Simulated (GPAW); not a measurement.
# HfPbO3 (Pm-3m) in GPAW: further runs

The runs below take HfPbO3 through band structure, equation of state, with PBEsol, LDA.

All numbers are computed with GPAW 26.7.0; they aren't measurements. Logs are shortened: lines on timing, memory, paths and dates and some standing lists are left out, and cuts for length are marked. The log counts tension as positive stress, the text compression.

### 1 The crystal as given

It takes space group Pm-3m (No. 221, cubic). Conventional cell: a = 4.155 Å, b = 4.155 Å, c = 4.155 Å, α = 90.00°, β = 90.00°, γ = 90.00°. Around Pb (site symmetry m-3m) lie 12 O at 2.94 Å. Around Hf (site symmetry m-3m) lie 6 O at 2.08 Å. O (site symmetry 4/mmm) has 2 Hf at 2.08 Å as nearest neighbours.

The cell comes from a database or a generator and needn't be the stable form of this composition.

### 2 Band structure, PBEsol

run.py

```python
from ase import Atoms
from ase.dft.bandgap import bandgap
from ase.io import write
from ase.units import GPa
from gpaw import GPAW, PW, setup_paths

setup_paths.insert(0, '.')

atoms = Atoms(['Pb', 'Hf', 'O', 'O', 'O'],
              cell=[[4.155481, 0.0, 0.0],
                    [0.0, 4.155481, 0.0],
                    [0.0, 0.0, 4.155481]],
              scaled_positions=[[0.0, 0.0, 0.0],
                                [0.5, 0.5, 0.5],
                                [0.5, 0.5, 0.0],
                                [0.5, 0.0, 0.5],
                                [0.0, 0.5, 0.5]],
              pbc=True)

calc = GPAW(mode=PW(800),
            xc='PBEsol',
            kpts={'size': (5, 5, 5), 'gamma': True},
            occupations={'name': 'fermi-dirac', 'width': 0.05},
            nbands=38,
            convergence={'density': 1e-05, 'energy': 1e-05},
            maxiter=150,
            txt='gpaw.txt')
atoms.calc = calc
energy = atoms.get_potential_energy()
forces = atoms.get_forces()
stress = atoms.get_stress()
calc.write('gs.gpw')
write('result.traj', atoms)
print(f'Energy: {energy:.6f} eV')
print('Forces (eV/A):')
print(forces.round(4))
print('Stress (GPa):', (stress / GPa).round(3))
print('Fermi level:', round(calc.get_fermi_level(), 4), 'eV')
print(f'Gap: {bandgap(calc)[0]:.4f} eV, direct: {bandgap(calc, direct=True)[0]:.4f} eV')

path = atoms.cell.bandpath('GXMGRX,MR', npoints=80, eps=1e-4)
bs_calc = calc.fixed_density(kpts=path, symmetry='off', nbands=56,
                             convergence={'bands': 'CBM+6.0', 'eigenstates': 1e-6}, txt='bands.txt')
bs = bs_calc.band_structure()
bs.write('bs.json')
print(f'Gap on the path: {bandgap(bs_calc)[0]:.4f} eV')
```

Potentials or basis: PAW data sets generated in the run's folder for this functional, pw.

On the command line:

```sh
> gpaw-setup -f PBEsol Hf O Pb
> OMP_NUM_THREADS=1 python run.py
```

gpaw.txt:

```text
__  _  _
 | _ |_)|_||  |
 |__||  | ||/\| - 26.7.0

Input parameters:
  mode=PW(ecut=800.0),
  convergence={'density': 1e-05, 'energy': 1e-05},
  kpts=MonkhorstPack(size=(5, 5, 5), gamma=True),
  maxiter=150,
  nbands=38,
  occupations=Occupations(name='fermi-dirac', width=0.05),
  xc=XC(name='PBEsol')

Diagonalizing LCAO Hamiltonian
Converting LCAO to pw mode
    .---------.
   /|         |
  / |         |
 *  |         |
 |O |  Hf     |
 |  .---------.
 | /  O      /
 |/    O    /
 Pb--------*

Atoms  # Å, Bohr magnetons
|   | symbol |        x |        y |        z |    initial magnetic moments |
|---|--------|----------|----------|----------|-----------------------------|
| 0 |     Pb | 0.000000 | 0.000000 | 0.000000 | ( 0.0000,  0.0000,  0.0000) |
| 1 |     Hf | 2.077740 | 2.077740 | 2.077740 | ( 0.0000,  0.0000,  0.0000) |
| 2 |      O | 2.077740 | 2.077740 | 0.000000 | ( 0.0000,  0.0000,  0.0000) |
| 3 |      O | 2.077740 | 0.000000 | 2.077740 | ( 0.0000,  0.0000,  0.0000) |
| 4 |      O | 0.000000 | 2.077740 | 2.077740 | ( 0.0000,  0.0000,  0.0000) |

Unit cell  # Å
| periodic |        x |        y |        z |  lengths |    angles |
|----------|----------|----------|----------|----------|-----------|
|      yes | 4.155481 | 0.000000 | 0.000000 | 4.155481 | 90.000000 |
|      yes | 0.000000 | 4.155481 | 0.000000 | 4.155481 | 90.000000 |
|      yes | 0.000000 | 0.000000 | 4.155481 | 4.155481 | 90.000000 |

Number of symmetries: 48
Symmetry operations  # r_c * U_cc + t_c -> r_c
|    | kind |            matrix            |
|----|------|------------------------------|
|  0 |  E   |  1, 0, 0,  0, 1, 0,  0, 0, 1 |
|  1 |  σ   |  1, 0, 0,  0, 1, 0,  0, 0,-1 |
|  2 |  σ   |  1, 0, 0,  0, 0, 1,  0, 1, 0 |
|  3 |  C4  |  1, 0, 0,  0, 0, 1,  0,-1, 0 |
|  4 |  C4  |  1, 0, 0,  0, 0,-1,  0, 1, 0 |
|  5 |  σ   |  1, 0, 0,  0, 0,-1,  0,-1, 0 |
|  6 |  σ   |  1, 0, 0,  0,-1, 0,  0, 0, 1 |
|  7 |  C2  |  1, 0, 0,  0,-1, 0,  0, 0,-1 |
|  8 |  σ   |  0, 1, 0,  1, 0, 0,  0, 0, 1 |
|  9 |  C2  |  0, 1, 0,  1, 0, 0,  0, 0,-1 |
| 10 |  C3  |  0, 1, 0,  0, 0, 1,  1, 0, 0 |
| 11 |  S6  |  0, 1, 0,  0, 0, 1, -1, 0, 0 |
| 12 |  S6  |  0, 1, 0,  0, 0,-1,  1, 0, 0 |
| 13 |  C3  |  0, 1, 0,  0, 0,-1, -1, 0, 0 |
| 14 |  C4  |  0, 1, 0, -1, 0, 0,  0, 0, 1 |
| 15 |  S4  |  0, 1, 0, -1, 0, 0,  0, 0,-1 |
| 16 |  C3  |  0, 0, 1,  1, 0, 0,  0, 1, 0 |
| 17 |  S6  |  0, 0, 1,  1, 0, 0,  0,-1, 0 |
| 18 |  σ   |  0, 0, 1,  0, 1, 0,  1, 0, 0 |
| 19 |  C4  |  0, 0, 1,  0, 1, 0, -1, 0, 0 |
| 20 |  C2  |  0, 0, 1,  0,-1, 0,  1, 0, 0 |
| 21 |  S4  |  0, 0, 1,  0,-1, 0, -1, 0, 0 |
| 22 |  S6  |  0, 0, 1, -1, 0, 0,  0, 1, 0 |
| 23 |  C3  |  0, 0, 1, -1, 0, 0,  0,-1, 0 |
| 24 |  S6  |  0, 0,-1,  1, 0, 0,  0, 1, 0 |
| 25 |  C3  |  0, 0,-1,  1, 0, 0,  0,-1, 0 |
| 26 |  C4  |  0, 0,-1,  0, 1, 0,  1, 0, 0 |
| 27 |  σ   |  0, 0,-1,  0, 1, 0, -1, 0, 0 |
| 28 |  S4  |  0, 0,-1,  0,-1, 0,  1, 0, 0 |
| 29 |  C2  |  0, 0,-1,  0,-1, 0, -1, 0, 0 |
| 30 |  C3  |  0, 0,-1, -1, 0, 0,  0, 1, 0 |
| 31 |  S6  |  0, 0,-1, -1, 0, 0,  0,-1, 0 |
| 32 |  C4  |  0,-1, 0,  1, 0, 0,  0, 0, 1 |
| 33 |  S4  |  0,-1, 0,  1, 0, 0,  0, 0,-1 |
| 34 |  S6  |  0,-1, 0,  0, 0, 1,  1, 0, 0 |
| 35 |  C3  |  0,-1, 0,  0, 0, 1, -1, 0, 0 |
| 36 |  C3  |  0,-1, 0,  0, 0,-1,  1, 0, 0 |
| 37 |  S6  |  0,-1, 0,  0, 0,-1, -1, 0, 0 |
| 38 |  σ   |  0,-1, 0, -1, 0, 0,  0, 0, 1 |
| 39 |  C2  |  0,-1, 0, -1, 0, 0,  0, 0,-1 |
| 40 |  σ   | -1, 0, 0,  0, 1, 0,  0, 0, 1 |
| 41 |  C2  | -1, 0, 0,  0, 1, 0,  0, 0,-1 |
| 42 |  C2  | -1, 0, 0,  0, 0, 1,  0, 1, 0 |
| 43 |  S4  | -1, 0, 0,  0, 0, 1,  0,-1, 0 |
[... 111 lines left out ...]
      filter: 1.17  # [Å]
      core: 0.83  # [Å]
    projectors
    | kind |    occ | energy [eV] | rcut [Å] |
    |------|--------|-------------|----------|
    |   2s |  2.000 |     -23.808 |    0.688 |
    |   2p |  4.000 |      -8.972 |    0.598 |
    |    s |        |       3.404 |    0.688 |
    |    p |        |      18.239 |    0.598 |
    |    d |        |       0.000 |    0.619 |

    Using partial waves for O as LCAO basis

Reference energy: -982987.270387  # eV

eigensolver:
  PPCG
  Converge bands: occupied
  niter=2

density mixing:
  MSR1-Mixer
  Pratt-step length: 0.05
  Maximum mixing coefficient: 0.75
  Old densities: 10
  SVD Regularization: 0.005
  Good broyden scale: 1.0
  Trust region scale: 1.0
  Backstep threshold: 4.0
  History deletion threshold: 6.0
  Fourier metric: weight=20.0, sigma=0.015

occupation numbers:
  Fermi-Dirac:
    width: 0.0500  # eV

poisson solver:
  ecut: 6400.0  # eV

xc functional:
  name: PBEsol with 2 nearest neighbor stencil

convergence criteria:
- Maximum integral of absolute [dens]ity change: 1e-05 electrons / valence electron
- Maximum [total energy] change in last 3 cyles: 1e-05 eV / valence electron
- Maximum integral of absolute [eigenst]ate change: 4e-08 eV^2 / valence electron
maximum number of iterations: 150

SCF iterations
|iter     | |      energy | eigst |  dens |
|---------|-|-------------|-------|-------|
|iter:   1| |  -47.297826 | +0.17 |       |
|iter:   2| |  -45.544501 | -1.38 | -0.88 |
|iter:   3| |  -41.255899 | -0.83 | -0.94 |
|iter:   4| |  -41.204636 | -2.71 | -1.51 |
|iter:   5| |  -41.189261 | -3.20 | -1.74 |
|iter:   6| |  -41.189513 | -4.90 | -2.62 |
|iter:   7| |  -41.189580c| -5.64 | -3.06 |
|iter:   8| |  -41.189580c| -7.29 | -4.10 |
|iter:   9| |  -41.189580c| -7.43c| -4.56 |
|iter:  10| |  -41.189580c| -8.31c| -5.45c|

Converged in 10 steps
Energy contributions relative to reference atoms: (reference = -982987.270387)

Energy contributions:
  Kinetic:          43.980313
  Coulomb:         -50.072615
  Zero:              0.431043
  External:          0.000000
  Xc:              -35.528321
  Entropy:          -0.000000
  Spinorbit:         0.000000
  ----------------------------
  Free energy:     -41.189580
  Extrapolated:    -41.189580

dipole moment: (-29.225548, -29.225548, -29.225548)  # |e|*Ang

Fermi level: 7.040
Eigenvalues  # (at kpt = [0.000, 0.000, 0.000])
| band index |      eig [eV] | occ [0-2] |
|------------|---------------|-----------|
|          0 |       -53.748 |     2.000 |
|        ... |               |           |
|         14 |         3.312 |     2.000 |
|         15 |         3.312 |     2.000 |
|         16 |         5.047 |     2.000 |
|         17 |         5.047 |     2.000 |
|         18 |         5.047 |     2.000 |
|         19 |         5.567 |     2.000 |
[... 8 lines left out ...]
|         28 |        14.306 |     0.000 |
|         29 |        14.306 |     0.000 |
|        ... |               |           |
|         37 |        23.822 |     0.000 |

Gap: 2.837 eV
Transition (v -> c):
  (s=0, k=9, n=21, [0.40, 0.40, 0.40]) -> (s=0, k=4, n=22, [0.40, 0.00, 0.00])
Direct/indirect transitions are different
Direct gap: 3.032 eV
Transition at: (s=0, k=4, n=21, [0.40, 0.00, 0.00])

Forces  # eV/Ang
|        x |        y |        z |
|----------|----------|----------|
|  0.00000 |  0.00000 |  0.00000 |  # Pb   0
| -0.00000 | -0.00000 |  0.00000 |  # Hf   1
|  0.00000 |  0.00000 | -0.00000 |  # O    2
|  0.00000 | -0.00000 |  0.00000 |  # O    3
| -0.00000 |  0.00000 |  0.00000 |  # O    4

Stress tensor  # eV/Ang^3
|        x |        y |        z |
|----------|----------|----------|
| 0.025223 | 0.000000 | 0.000000 |
| 0.000000 | 0.025223 | 0.000000 |
| 0.000000 | 0.000000 | 0.025223 |

# Writing to gs.gpw (mode='')
```

Wall time 3.6 min (1 thread of Arm Neoverse V1, shared host); peak memory 0.6 GiB.

What came out:

```
Free energy             : -41.1896 eV
Pressure                : -4.0 GPa
Band gap along the path : 2.30 eV, indirect (least direct gap 2.34 eV)
```

Levels at the corners of the path, in eV from the valence-band top:
```csv
point,band 20,band 21,band 22,band 23,band 24,band 25
Γ,-0.47,-0.47,-0.47,4.10,4.10,4.10
X,-0.49,-0.49,-0.04,2.30,4.15,5.13
M,-1.55,-1.05,0.00,4.28,4.39,4.39
Γ,-0.47,-0.47,-0.47,4.10,4.10,4.10
R,-0.02,-0.02,-0.02,5.66,5.66,5.66
X,-0.49,-0.49,-0.04,2.30,4.15,5.13
M,-1.55,-1.05,0.00,4.28,4.39,4.39
R,-0.02,-0.02,-0.02,5.66,5.66,5.66
```

Caveat: spin-orbit coupling is left out, which moves the levels of the heavy elements.

### 3 Band structure, LDA

run.py: that of step 2 with these lines changed.

```diff
@@ -4,5 +4,3 @@
 from ase.units import GPa
-from gpaw import GPAW, PW, setup_paths
-
-setup_paths.insert(0, '.')
+from gpaw import GPAW, PW
 
@@ -20,3 +18,3 @@
 calc = GPAW(mode=PW(800),
-            xc='PBEsol',
+            xc='LDA',
             kpts={'size': (5, 5, 5), 'gamma': True},
```

Potentials or basis: the program's PAW data sets (release 1.2.1) made for this functional, pw.

On the command line:

```sh
> OMP_NUM_THREADS=1 python run.py
```

It took 3.4 min on 1 thread of Arm Neoverse V1, shared host; peak memory 0.6 GiB.

The run converged. Its results:

```
Free energy             : -43.4166 eV
Pressure                : -9.1 GPa
Band gap along the path : 2.28 eV, indirect (least direct gap 2.34 eV)
```

Levels at the corners of the path, in eV from the valence-band top:
```csv
point,band 18,band 19,band 20,band 21,band 22,band 23,band 24,band 25,band 26,band 27
Γ,-0.99,-0.99,-0.48,-0.48,-0.48,4.03,4.03,4.03,6.32,6.32
X,-1.74,-1.23,-0.50,-0.50,-0.06,2.28,4.09,5.07,5.07,7.01
M,-2.06,-2.06,-1.59,-1.05,0.00,4.20,4.35,4.35,6.34,6.34
Γ,-0.99,-0.99,-0.48,-0.48,-0.48,4.03,4.03,4.03,6.32,6.32
R,-3.85,-3.85,-0.02,-0.02,-0.02,5.60,5.60,5.60,7.81,7.81
X,-1.74,-1.23,-0.50,-0.50,-0.06,2.28,4.09,5.07,5.07,7.01
M,-2.06,-2.06,-1.59,-1.05,0.00,4.20,4.35,4.35,6.34,6.34
R,-3.85,-3.85,-0.02,-0.02,-0.02,5.60,5.60,5.60,7.81,7.81
```

Caveat: spin-orbit coupling is left out, which moves the levels of the heavy elements.

### 4 Equation of state, LDA

run.py

```python
from ase import Atoms
from ase.eos import EquationOfState
from ase.io import Trajectory
from ase.units import GPa
from gpaw import GPAW, PW

atoms = Atoms(['Pb', 'Hf', 'O', 'O', 'O'],
              cell=[[4.155481, 0.0, 0.0],
                    [0.0, 4.155481, 0.0],
                    [0.0, 0.0, 4.155481]],
              scaled_positions=[[0.0, 0.0, 0.0],
                                [0.5, 0.5, 0.5],
                                [0.5, 0.5, 0.0],
                                [0.5, 0.0, 0.5],
                                [0.0, 0.5, 0.5]],
              pbc=True)

traj = Trajectory('eos.traj', 'w')
volumes, energies = [], []
for x in [0.94, 0.96, 0.98, 1.0, 1.02, 1.04, 1.06]:
    a = atoms.copy()
    a.set_cell(atoms.cell * x**(1 / 3), scale_atoms=True)
    calc = GPAW(mode=PW(800),
                xc='LDA',
                kpts={'size': (5, 5, 5), 'gamma': True},
                occupations={'name': 'fermi-dirac', 'width': 0.05},
                nbands=38,
                convergence={'density': 1e-05, 'energy': 1e-05},
                maxiter=150,
                txt=f'eos-{x:.2f}.txt')
    a.calc = calc
    energies.append(a.get_potential_energy(force_consistent=True))
    volumes.append(a.get_volume())
    p = -a.get_stress()[:3].mean() / GPa
    calc.write(f'eos-{x:.2f}.gpw')
    traj.write(a)
    print(f'{x:.2f} {volumes[-1]:10.4f} A^3 {energies[-1]:14.6f} eV {p:9.3f} GPa', flush=True)

v0, e0, B = EquationOfState(volumes, energies, eos='birchmurnaghan').fit()
print(f'V0 = {v0:.4f} A^3, E0 = {e0:.6f} eV, B0 = {B / GPa:.2f} GPa')
```

On the command line:

```sh
> OMP_NUM_THREADS=1 python run.py
```

It took 3.2 min on 1 thread of Arm Neoverse V1, shared host; peak memory 0.31 GiB.

The run converged. Its results:

| Item | Value |
| --- | --- |
| Equilibrium volume | 13.62 Å³/atom |
| Bulk modulus | 193 GPa |
| Pressure derivative of the bulk modulus | 4.5 |

Energy against volume, from the lowest point:
| volume (Å³/atom) | energy (meV/atom) |
| --- | --- |
| 13.490 | 0.00 |
| 13.777 | 0.39 |
| 14.064 | 7.66 |
| 14.351 | 20.98 |
| 14.638 | 39.74 |
| 14.925 | 63.32 |
| 15.212 | 91.21 |

Spin-orbit coupling is left out, which matters for the levels of Hf, Pb.

### 5 The runs side by side

```tsv
task	level	potentials or basis	band path	band points	pressure (GPa)
band structure	PBEsol	PAW data sets generated in the run's folder for this functional, pw	GXMGRX,MR	80	-4.0
band structure	LDA	the program's PAW data sets (release 1.2.1) made for this functional, pw	GXMGRX,MR	80	-9.1
equation of state	LDA	the program's PAW data sets (release 1.2.1) made for this functional, pw	-	-	-
```

Alike in all rows: no spin polarisation; cell as given; k mesh 5 × 5 × 5; cutoff (eV) 800; smearing fermi-dirac 0.05 eV.

Caveats: spin-orbit coupling is left out, which moves the levels of the heavy elements (some runs).

Total energies depend on the potentials used, so only differences within one code and one set of settings carry meaning.
